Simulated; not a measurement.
# SiGe films: biaxial stress and wafer bow

Plane-wave DFT, PBEsol, scalar-relativistic PAW potentials, cutoff 420 eV, no spin-orbit coupling; no spin polarisation. SiGe in space group P6_3mc, a structure that wasn't matched to a measured phase, strained equally along a and b of the conventional cell, with c and the atoms relaxed within the symmetry (a film with c along the normal). Stress is the in-plane mean, tension positive.

| strain (%) | stress (GPa) | E − E(0) (meV/atom) |
| --- | --- | --- |
| -3.0 | ? | 25.6 |
| -2.0 | -4.35 | 11.2 |
| -1.0 | -2.10 | 2.7 |
| +0.0 | 0.00 | 0.0 |
| +1.0 | 1.95 | 2.6 |
| +2.0 | 3.75 | 10.3 |
| +3.0 | 5.34 | 22.6 |

**Question.** Fit the stress, get the biaxial modulus and predict the missing row.

**Answer.** A parabola through the given rows is σ = 0.01 + 2.022 ε -0.0804 ε² GPa (ε in %), so M = dσ/dε = 202 GPa at zero. It predicts -6.78 GPa at -3.0 %; the run gave -6.77 GPa. The miss is 0.01 GPa, so the fit holds even one step beyond its range. The negative square term means that the film is stiffer in compression than in tension. The energies check it: E/V = Mε² at small strain, and a cubic fit with V = 21.22 Å³/atom gives M = 202 GPa, in agreement.

**Question.** How much does a 100 nm film at +0.5 % strain bow a 300 mm Si(001) wafer 775 μm thick?

**Answer.** The fit, without its small constant, gives σ = 0.99 GPa. Stoney's formula, κ = 6σt_f/(M_s t_s²) with M_s = 180.5 GPa for Si(001) (literature), gives |κ| = 5.48×10⁻³ m⁻¹ and a bow κr²/2 = 61.6 μm at r = 150 mm, with the film side concave (tension pulls the edges up). This assumes a single-crystal or fully textured, unrelaxed film at 0 K.

The gap is zero at +3.0 % and open in the other rows; where it is zero the stresses hang on mesh and smearing, and a semilocal functional can close a small gap that the real crystal has.

Cost: about 6.1 core-minutes for the runs cited, on AMD EPYC 7R43 (Zen 3) (shared hosts).

The film stiffens under compression and softens under tension, as expected for anharmonic covalent bonds: repulsion rises steeply as they shorten, while the restoring force weakens as they stretch. The asymmetry is already clear at 2 % strain, with -4.35 GPa in compression against 3.75 GPa in tension, so it doesn't depend on the gapless end of the series.

The modulus of 202 GPa exceeds the 180.5 GPa of Si(001), although Ge-containing alloys are softer than Si. The likely reason is orientation: the basal plane of a tetrahedrally bonded hexagonal crystal corresponds to the cubic (111) plane, which is biaxially stiffer than (001). The value therefore shouldn't be carried over to ordinary cubic SiGe(001), where the same strain would probably cause less bow.

The sign of the bow follows from the assumed tension. A coherent cubic SiGe film on Si would instead be compressed, because its natural lattice is larger, and would bow the wafer the other way; tension would need another origin, such as thermal mismatch after relaxation.
